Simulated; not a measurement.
# H2Pt12Se: reference runs

Reference runs on H2Pt12Se: the cell as given.

All numbers are computed with an electronic-structure code; they aren't measurements. Logs are shortened: lines on timing, memory, paths and dates and some standing lists are left out, and cuts for length are marked.

**1. The cell of the first run**

The cell holds a slab with vacuum, 15 atoms: a = 5.538 Å, b = 5.538 Å, c = 22.522 Å, α = 90.00°, β = 90.00°, γ = 120.00°.

**2. Single point, PBE**

The input, input.yaml:

```yaml
crystal:
  lattice:
    - [5.5377774675, 0.0, 0.0]
    - [-2.7688887338, 4.7958559674, 0.0]
    - [0.0, 0.0, 22.5215763682]
  atoms:
    - { symbol: Pt, position: [0.3333333333, 0.1666666667, 0.3552149223] }
    - { symbol: Pt, position: [0.3333333333, 0.6666666667, 0.3552149223] }
    - { symbol: Pt, position: [0.8333333333, 0.1666666667, 0.3552149223] }
    - { symbol: Pt, position: [0.8333333333, 0.6666666667, 0.3552149223] }
    - { symbol: Pt, position: [0.6666666667, 0.3333333333, 0.4555981347] }
    - { symbol: Pt, position: [0.6666666667, 0.8333333333, 0.4555981347] }
    - { symbol: Pt, position: [0.1666666667, 0.3333333333, 0.4555981347] }
    - { symbol: Pt, position: [0.1666666667, 0.8333333333, 0.4555981347] }
    - { symbol: Pt, position: [0.0, 0.5, 0.5559813471] }
    - { symbol: Pt, position: [0.0, 0.0, 0.5559813471] }
    - { symbol: Pt, position: [0.5, 0.5, 0.5559813471] }
    - { symbol: Pt, position: [0.5, 0.0, 0.5559813471] }
    - { symbol: Se, position: [0.25, 0.5, 0.6971792787] }
    - { symbol: H, position: [-0.0241508228, 0.2193538175, 0.6971792787] }
    - { symbol: H, position: [0.0870963614, 0.6574543845, 0.6971792787] }
hamiltonian:
  xc: pbe
  pseudopotentials: { kind: paw }
kpoints:
  mp_grid: { grid: [6, 6, 1] }
scf:
  occupations: { method: fermi_dirac, width: 0.05 }
output:
  forces: true
  eigenvalues: true
efield:
  axis: 3
  dipole_correction: true
  ramp_width: 0.04
```

Potentials or basis: built-in PAW.

Run with:

```sh
$ dft run input.yaml --threads 4 --pin off --max-ram 11264MiB --backend cpu --events-out ev --progress --plain --runs-dir out
```

Log:

```text
Warning: RAYON_NUM_THREADS=4 ignored (pool sized by the plan → 4); use --threads N
Engine: dft, aarch64-unknown-linux-gnu
Pseudopotentials: kind: paw
Pseudopotential: Pt, paw, valence charge 18, recommended cutoff 420 eV (normal), Pt.paw
Pseudopotential: Se, paw, valence charge 16, recommended cutoff 420 eV (normal), Se.paw
Pseudopotential: H, paw, valence charge 1, recommended cutoff 420 eV (normal), H.paw
Functional definition: PBE
  parameter kappa = 0.804
  parameter beta = 0.06672455060314922
  exchange = pbe_x(kappa = kappa, mu = beta*pi^2/3)
  correlation = pbe_c(beta = beta)
Crystal: 15 atoms, lattice volume = 598.137 Å³
Basis set: ecut = 420 eV, 11703 PW (Γ), exchange–correlation on 80×80×320 points (8 copies of the dense FFT grid, shifted against one another)
Bands: 141, of which v1, the nominal top of the filled ones, is band 117 counted from 1 (116 counted from 0)
Symmetry: 1 space group operations
Space group: P1 (ITA 1), of the structure as read, at distance tolerance 8.4e-5 Å
k-points: 20 of 36 (time reversal used)
Non-local potential: Pt, projectors of the file, l = 0: 3, l = 1: 2, l = 2: 2, l = 3: 1
Non-local potential: Se, projectors of the file, l = 0: 2, l = 1: 2, l = 2: 3, l = 3: 1
Non-local potential: H, projectors of the file, l = 0: 2, l = 1: 1
PAW form: soft (Blöchl's): semilocal exchange-correlation on the pseudo side does not see the compensation charge
PAW one-centre angular grid: Pt, 590 points (default); XC on 64 Gauss nodes
PAW one-centre angular grid: Se, 590 points (default); XC on 64 Gauss nodes
PAW one-centre angular grid: H, 110 points (default); XC on 64 Gauss nodes
Initial density: superposition of atomic densities (neutral atoms: chi_scale 0, normalization atom), corrected by the library's trained network
Initial wavefunctions: pseudopotential atomic-orbital guess
Functional: x = pbe(κ = 0.804, μ = 0.2195149727645171), c = pbe(β = 0.06672455060314922)
SCF iter   1: F=—  HF=-155772.127328 eV  |F-HF|=—  |Δ(HF+E_count)|=         —  Δρ=9.46e-3  dr2=3.00e0  ethr=1.77e-3  p=0.071 e·Å  D=2.15e-2 V/Å  ΔV_dip=-0.48 eV  dr2_dipole=1.14e0  V_vac-E_F(+/−)=4.73/5.22 eV  ⟨swp⟩=7.7  Hψ=11463  notcnv=0  defer=172
efield: sawtooth ramp at fractional position 0.0062 (placed from the atoms, in the widest stretch of the axis that holds none; the zero of the levels goes with the place), width 0.0400; the density the first Hamiltonian is built on has a dipole p = 0.071 e·Å; the dipole correction subtracts the counter field D = 2.15e-2 V/Å, which shifts the + side's vacuum level by -0.48 eV against the − side's; the planar-averaged density in the ramp window peaks in size at 1.8e-5 e/Å³
preconditioner: auto → LDOS  [metal: Δε(μ)=0.003 eV  Ē_g=7.121 eV  σ=0.050 eV  W_gap=0.02  n_scr=112 (ndim 8)  ℏωp=17.2 eV  f_vac=0.574  D(μ)=27.32/eV (n_scr^D=266)  β→1.0]
[... 15 lines left out ...]
Internal energy: -155771.820088 eV  (E = F + TS)
E sigma→0 (E₀):  -155771.939045 eV
Entropy (-TS):   -0.237914 eV (-15.861 meV/atom)
Fermi energy:    4.123099 eV
Dipole field:    D = 0.054909 V/Å  (p = 0.181503 e·Å, saw-weighted, corrected)
Work function:   Φ+ = 4.5563 eV   Φ− = 5.7930 eV
Levels:          The Fermi level and band energies are counted from a zero that moves with the ramp; work functions are not
--- Per-component energies (eV) ---
  E_band       = -6076.369400
  E_kinetic    = 7783.447049
  E_local      = -320061.354853  (includes V_loc(G=0)·N_el)
  E_nonlocal   = 1809.362390
  E_hartree    = 155683.012349
  E_xc         = -3253.665809
  E_vxc        = -3741.556310  (∫ρ·V_xc dr)
  E_paw        = -115361.801739  (= ΣΔE_a)
  E_vpaw       = -3247.331671  (= ΣTr[D̂ρ^β])
  E_aug_tail   = -0.000590  (compensation charges beyond the density's cutoff)
  E_efield     = 0.004983  (sawtooth field / dipole correction)
  E_vefield    = 15.062027  (∫n·V_field dr)
  E_ewald      = 117629.176132
  E_smearing   = -0.237914  (= −TS)
  E_closure    = -0.000000  (closes the sum)
  Σ components = -155772.058003   (vs F -155772.058003, Δ=0.00e0)
--- Forces (eV/Å), atoms counted from 1 ---
  atom   1  Pt    -0.00775349    -0.00460855    -0.54847515
  atom   2  Pt    -0.00037894    -0.00870784    -0.54552046
  atom   3  Pt     0.00977612    -0.00426183    -0.54683216
  atom   4  Pt     0.00063964     0.02088280    -0.54498791
  atom   5  Pt    -0.00546800     0.02481183    -0.05248556
  atom   6  Pt    -0.00785786     0.00383280    -0.01513063
  atom   7  Pt     0.00049926    -0.01736565    -0.09521233
  atom   8  Pt     0.00555093     0.00752360    -0.02409482
  atom   9  Pt    -0.00790190     0.01226259     0.67952467
  atom  10  Pt    -0.00227405    -0.05710797     0.52904227
  atom  11  Pt     0.01107679     0.01169364     0.70139004
  atom  12  Pt     0.00653911     0.01183007     0.56002214
  atom  13  Se    -1.28568626    -0.35650960    -0.08721529
  atom  14  H      0.45139575     0.85715635    -0.00735511
  atom  15  H      0.83183722    -0.50143398    -0.00268099
  max |Σ_I F_I| component: 1.13e-5 eV/Å
--- Band table (eV; the first three rows and the last of 20) ---
  k-point 0: bands = ["-94.3736", "-94.3437", "-94.3332", "-94.3169", "-93.8952", "-93.8817", "-93.8814", "-93.8613", "-93.8599", "-93.8537", "-93.8415", "-93.8264", "-48.7854", "-48.7809", "-48.7770", "-48.6524", "-48.6116", "-48.5965", "-48.5810", "-48.5121", "-48.4980", "-48.4856", "-48.4044", "-48.4042", "-48.3866", "-48.3854", "-48.3811", "-48.3481", "-48.3414", "-48.3406", "-48.1233", "-48.1102", "-48.1090", "-48.1079", "-48.1053", "-48.0897", "-48.0190", "-48.0189", "-48.0161", "-48.0135", "-47.9175", "-47.8898", "-47.8736", "-47.8482", "-47.8476", "-47.8446", "-47.8244", "-47.8089", "-44.2852", "-44.2734", "-44.1145", "-44.0545", "-44.0254", "-9.8236", "-5.1663", "-3.3593", "-2.9118", "-2.5406", "-2.5397", "-2.5372", "-2.2772", "-2.2753", "-2.2745", "-1.8041", "-1.7951", "-1.7922", "-1.6580", "-1.6207", "-1.6185", "-1.5800", "-0.4840", "-0.1476", "-0.1258", "-0.1219", "0.2707", "0.2761", "0.2780", "0.4367", "0.5231", "0.5232", "0.7887", "0.8859", "0.8863", "1.0232", "1.0356", "1.0377", "1.1312", "1.1313", "1.5980", "1.6618", "1.6815", "1.9022", "2.6780", "2.6801", "2.6806", "2.6919", "2.6987", "2.7776", "2.7829", "2.8110", "3.3902", "3.3906", "3.6337", "3.9529", "3.9605", "3.9673", "3.9729", "3.9939", "4.0186", "4.1201", "4.1207", "4.3235", "4.3283", "4.3324", "4.6994", "4.7042", "4.7087", "4.7579", "4.7621", "4.7659", "4.8882", "5.2098", "5.2265", "5.3301", "6.7088", "6.7836", "6.9982", "7.0143", "7.0354", "7.0409", "7.0571", "7.2775", "8.4528", "9.5373", "9.8643", "9.9654", "10.0597", "10.2355", "10.3123", "10.3190", "10.3272"]
  k-point 1: bands = ["-94.3729", "-94.3439", "-94.3332", "-94.3174", "-93.8946", "-93.8814", "-93.8803", "-93.8615", "-93.8609", "-93.8540", "-93.8420", "-93.8265", "-48.7721", "-48.7639", "-48.7559", "-48.6487", "-48.6101", "-48.5937", "-48.5787", "-48.5195", "-48.5127", "-48.4863", "-48.4302", "-48.4106", "-48.3734", "-48.3668", "-48.3616", "-48.3369", "-48.3305", "-48.3258", "-48.1375", "-48.1221", "-48.1216", "-48.1040", "-48.1023", "-48.0998", "-48.0433", "-48.0404", "-48.0250", "-48.0193", "-47.9147", "-47.8893", "-47.8725", "-47.8495", "-47.8481", "-47.8440", "-47.8255", "-47.8092", "-44.2852", "-44.2734", "-44.1145", "-44.0545", "-44.0254", "-9.8178", "-4.9213", "-3.1130", "-2.6775", "-2.5321", "-2.3487", "-2.3457", "-2.1925", "-2.1096", "-2.1069", "-1.7465", "-1.7069", "-1.6928", "-1.6737", "-1.4879", "-1.3857", "-1.3813", "-0.5098", "-0.1463", "-0.1209", "-0.0757", "0.2777", "0.3666", "0.3748", "0.3767", "0.4251", "0.5479", "0.7016", "0.8269", "0.8304", "1.0100", "1.0218", "1.0683", "1.0878", "1.3163", "1.3960", "1.5629", "1.5722", "1.7709", "2.3818", "2.3929", "2.5054", "2.5632", "2.5981", "2.6936", "2.6955", "2.7101", "2.9401", "3.3902", "3.4058", "3.4233", "3.5455", "3.6719", "3.7552", "3.7674", "3.8504", "3.9407", "3.9584", "4.0839", "4.0957", "4.1097", "4.1305", "4.1583", "4.3739", "4.4172", "4.4424", "4.4508", "4.4833", "5.0635", "5.7918", "5.9242", "5.9791", "6.6740", "6.7470", "7.0396", "7.1454", "7.6973", "8.1796", "8.2280", "8.6753", "9.7407", "9.9512", "10.0364", "10.2494", "10.3903", "10.5577", "10.5775", "10.7143"]
  k-point 2: bands = ["-94.3715", "-94.3444", "-94.3332", "-94.3184", "-93.8934", "-93.8814", "-93.8764", "-93.8646", "-93.8613", "-93.8545", "-93.8430", "-93.8266", "-48.7399", "-48.7301", "-48.6895", "-48.6399", "-48.6087", "-48.5884", "-48.5752", "-48.5493", "-48.5483", "-48.4998", "-48.4736", "-48.4277", "-48.3426", "-48.3318", "-48.3136", "-48.3033", "-48.2960", "-48.2742", "-48.1738", "-48.1544", "-48.1539", "-48.1318", "-48.1097", "-48.1039", "-48.0880", "-48.0846", "-48.0413", "-48.0344", "-47.9089", "-47.8882", "-47.8692", "-47.8541", "-47.8484", "-47.8427", "-47.8276", "-47.8097", "-44.2852", "-44.2734", "-44.1145", "-44.0545", "-44.0254", "-9.8062", "-4.2431", "-2.6982", "-2.4796", "-2.0755", "-1.9976", "-1.8566", "-1.8553", "-1.8058", "-1.7149", "-1.7051", "-1.5760", "-1.3674", "-1.3662", "-1.1487", "-0.7742", "-0.7670", "-0.5569", "-0.2093", "-0.1822", "-0.1777", "0.0179", "0.0592", "0.3143", "0.3252", "0.4370", "0.4767", "0.6796", "0.6812", "0.8549", "1.0429", "1.1045", "1.1733", "1.1823", "1.2141", "1.2332", "1.3466", "1.5014", "1.8030", "1.8387", "1.8488", "1.8572", "2.0275", "2.0472", "2.1571", "2.2029", "2.3616", "2.3785", "2.5204", "2.5887", "2.6033", "3.0311", "3.0443", "3.0524", "3.3226", "3.3356", "3.3562", "3.4333", "3.4914", "3.5762", "3.7081", "3.9623", "3.9702", "4.0241", "4.1459", "4.2061", "4.3904", "4.3976", "5.1297", "6.2771", "6.2846", "6.6487", "6.8834", "7.0531", "7.1793", "7.4873", "7.9458", "8.9229", "8.9778", "9.1546", "9.8778", "10.1228", "10.4871", "10.6212", "10.6380", "10.7682", "11.1273", "11.4274"]
  k-point 19: bands = ["-94.3711", "-94.3406", "-94.3378", "-94.3179", "-93.8879", "-93.8876", "-93.8720", "-93.8693", "-93.8604", "-93.8550", "-93.8406", "-93.8284", "-48.7176", "-48.7053", "-48.6356", "-48.6157", "-48.6031", "-48.5946", "-48.5830", "-48.5800", "-48.5714", "-48.5562", "-48.4569", "-48.4457", "-48.3177", "-48.3177", "-48.2929", "-48.2896", "-48.2071", "-48.2058", "-48.1966", "-48.1955", "-48.1764", "-48.1748", "-48.1680", "-48.1598", "-48.0677", "-48.0649", "-48.0598", "-48.0559", "-47.8990", "-47.8973", "-47.8628", "-47.8607", "-47.8462", "-47.8436", "-47.8246", "-47.8129", "-44.2852", "-44.2734", "-44.1145", "-44.0545", "-44.0254", "-9.8031", "-3.3518", "-3.3497", "-1.9739", "-1.9481", "-1.7733", "-1.5370", "-1.5257", "-1.5236", "-1.5164", "-1.4745", "-1.4689", "-0.9510", "-0.9456", "-0.6842", "-0.6689", "-0.6041", "-0.5183", "-0.5143", "-0.1946", "-0.1755", "-0.1712", "-0.1626", "0.0683", "0.0699", "0.5151", "0.5246", "0.8248", "0.8546", "0.8683", "0.8894", "0.9442", "1.0306", "1.0954", "1.2415", "1.2529", "1.2564", "1.2816", "1.2886", "1.3681", "1.3772", "1.3871", "1.4527", "1.9736", "1.9840", "1.9920", "2.2697", "2.3534", "2.3614", "2.5283", "2.5444", "2.6451", "2.6482", "2.6745", "2.8314", "2.8334", "3.2702", "3.2836", "3.3303", "3.3348", "3.4526", "3.7150", "3.9827", "4.0269", "4.1622", "4.1687", "4.4151", "4.4223", "5.8102", "5.8761", "6.3579", "6.3714", "6.5410", "7.1932", "7.2991", "8.4973", "8.7403", "9.0313", "9.1855", "9.2054", "9.2191", "9.9447", "10.8141", "11.0212", "11.2100", "11.5432", "11.6350", "11.6726"]
```

Run time: 39 s. Hardware: 4 threads of Arm Neoverse V2, shared host; peak memory 2.4 GiB.

Results:

```
Free energy                     : -155772.0580 eV
Largest force                   : 1.337 eV/Å
Band gap on the k mesh          : none (metal or under the smearing width)
Work function of the upper face : 4.56 eV
Work function of the lower face : 5.79 eV
Dipole across the slab          : 0.182 e·Å
```

Forces in eV/Å, atoms in the order of the input:
```
Pt  -0.008 -0.005 -0.548
Pt   0.000 -0.009 -0.546
Pt   0.010 -0.004 -0.547
Pt   0.001  0.021 -0.545
Pt  -0.005  0.025 -0.052
Pt  -0.008  0.004 -0.015
Pt   0.000 -0.017 -0.095
Pt   0.006  0.008 -0.024
Pt  -0.008  0.012  0.680
Pt  -0.002 -0.057  0.529
Pt   0.011  0.012  0.701
Pt   0.007  0.012  0.560
Se  -1.286 -0.357 -0.087
H    0.451  0.857 -0.007
H    0.832 -0.501 -0.003
```

Levels at points of the mesh, in eV from the Fermi level:
```tsv
k point	band 114	band 115	band 116	band 117	band 118	band 119	band 120	band 121
(0.00, 0.00, 0.00)	0.21	0.58	0.58	0.59	0.63	0.64	0.64	0.77
(0.00, -0.50, 0.00)	-0.67	-0.37	-0.15	-0.11	0.03	0.05	0.29	0.30
(-0.50, 0.00, 0.00)	-0.66	-0.40	-0.14	-0.09	0.04	0.05	0.29	0.30
(-0.50, -0.50, 0.00)	-0.67	-0.41	-0.14	-0.10	0.04	0.05	0.29	0.30
```
